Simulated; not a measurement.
This script for a check of PAW against all-electron LAPW of SiC, space group F-43m with the program through its Python package holds a mistake.

Script `sic_paw_lapw.py`:
```python
# -*- coding: utf-8 -*-
'''Checking the PAW result for SiC with LAPW.'''

import dft as az
import numpy as np


def count_gap(report):
    # lowest empty less highest filled band, counting bands; zero where they overlap
    return max(report.get('gap_by_band_count_ev') or 0.0, 0.0)

lattice = az.Lattice.of(
    [0.0, 2.179, 2.179],
    [2.179, 0.0, 2.179],
    [2.179, 2.179, 0.0],
)
sites = [
    ('Si', [0.0, 0.0, 0.0]),
    ('C', [0.25, 0.25, 0.25]),
]
structure = az.Crystal(lattice=lattice)
for symbol, position in sites:
    structure = structure.atom(symbol, position)

setup = (
    structure.calculation()
    .functional('lda')
    .kpoints(6, 6, 6)
    .stress()  # positive in compression
    .forces()  # minus the gradient of the free energy
    .band_table()
)
variants = {
    'PAW': setup.pseudopotentials('paw'),
    'LAPW': setup.pseudopotentials('all_electron', lapw=True),
}
# totals differ by the cores that each treatment holds, so compare what does not depend on them
rows = []
for label, variant in variants.items():
    report = variant.run().report
    levels = np.array(report['eigenvalues_ev'][0]) - report['fermi_energy_ev']
    print(label, 'levels at the first k-point near E_F:', np.round(levels[np.abs(levels) < 5], 3))
    rows.append((label, report['n_electrons'], np.trace(report['stress_gpa']) / 3, count_gap(report)))
for row in rows:
    print('; '.join(f'{name} = {round(v, 4) if isinstance(v, float) else v}' for name, v in zip(['treatment', 'electrons in bands', 'P GPa', 'gap by band count eV'], row)))
```

```console
$ python sic_paw_lapw.py
Traceback (most recent call last):
  File "sic_paw_lapw.py", line 40, in <module>
    report = variant.run().report
             ~~~~~~~~~~~^^
  ...
dft.RefusalError: YAML parse error: `scf.occupations.method` is required: fixed only where the cell keeps a band gap throughout the run, explicit beside scf.occupations.values (under evaluate: without them), else a smearing such as fermi_dirac (scf.occupations.width is optional; its entry in the input reference gives the default)
$ echo $?
1
```
(Library frames cut from the traceback.)

What is wrong, and how is it mended?

The fault: the occupations aren't stated. Mended:

```diff
--- before
+++ after
@@ -28,2 +28,3 @@
     .kpoints(6, 6, 6)
+    .occupations('fermi_dirac', width=50 * az.meV)
     .stress()  # positive in compression
```

The mended script runs so:

`python sic_paw_lapw.py` gives:
```text
DeckWarning: basis.ecutwfc = 420 eV, auto-derived from the records' recommended cutoffs: set by Si (normal level)
PAW levels at the first k-point near E_F: [-0.655 -0.655 -0.655]
LAPW levels at the first k-point near E_F: [-0.655 -0.655 -0.655]
treatment = PAW; electrons in bands = 8.0; P GPa = -4.3824; gap by band count eV = 1.3099
treatment = LAPW; electrons in bands = 18.0; P GPa = -4.4073; gap by band count eV = 1.3094
```
(Warnings from the package without file and line.)

Notes:
- Semilocal gaps usually lie well under measured ones.
- In a crystal with a gap the Fermi level's place inside it depends on smearing and mesh.
- The starting cell is as deposited in a crystallographic database; the results hold for this polymorph, which needn't be the stable one.
- Gaps and levels are Kohn-Sham values on a finite set of k-points.
- Pressure is positive in compression; the treatments may keep other shells as core, so totals and counts of electrons can differ.
- Timing: 5.8 s on 1 thread of Arm Neoverse V1, with other jobs on the host, peak memory 0.37 GiB.
